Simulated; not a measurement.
## ScS (Fm-3m) under several functionals

Plane-wave DFT with scalar-relativistic PAW potentials. The same structure was relaxed (cell and atoms, symmetry kept) in separate runs at each level. No spin polarisation.

| level | cutoff (eV) | k mesh | V (Å³/atom) | a (Å) |
| --- | --- | --- | --- | --- |
| LDA | 420 | 14×14×14 | 16.569 | 5.099 |
| PBE+D3(BJ) | 420 | 14×14×14 | 17.058 | 5.148 |
| r2SCAN | 500 | 14×14×14 | 17.671 | 5.209 |
| PBE | 420 | 14×14×14 | 17.758 | 5.218 |

**Question.** Where does PBEsol (420 eV, k mesh 14×14×14) fall?

**Answer.** V (Å³/atom) 17.046, a (Å) 5.147. Its volume is between those of LDA and PBE+D3(BJ). The usual order of volumes, LDA < PBEsol < PBE, holds here (16.569, 17.046, 17.758 Å³/atom). As a rule LDA overbinds; PBEsol, built on the gradient expansion of slowly varying densities, lies between LDA and PBE; PBE's stronger gradient term for exchange weakens bonds. Adding D3 to PBE changes the volume by -3.9 %; the term is attractive, so it pulls cells in. In metals the pairwise form ignores screening by the conduction electrons and often pulls in too far. r2SCAN lies 0.5 % under PBE in volume.

Spin polarisation was left out, and a magnetic state may lie lower.

Timing: 5 timed runs behind this (inputs of 2 atoms) took 13 to 25 s of wall time each (median 15 s), on one thread of Arm Neoverse V1 or Intel Xeon Platinum 8259CL (Skylake/Cascade Lake), where recorded. Among them: PBE cell relaxation, 13 s; r2SCAN cell relaxation, 25 s. Each time covers all that its run computed. Some hosts were shared, and the program was a development build.
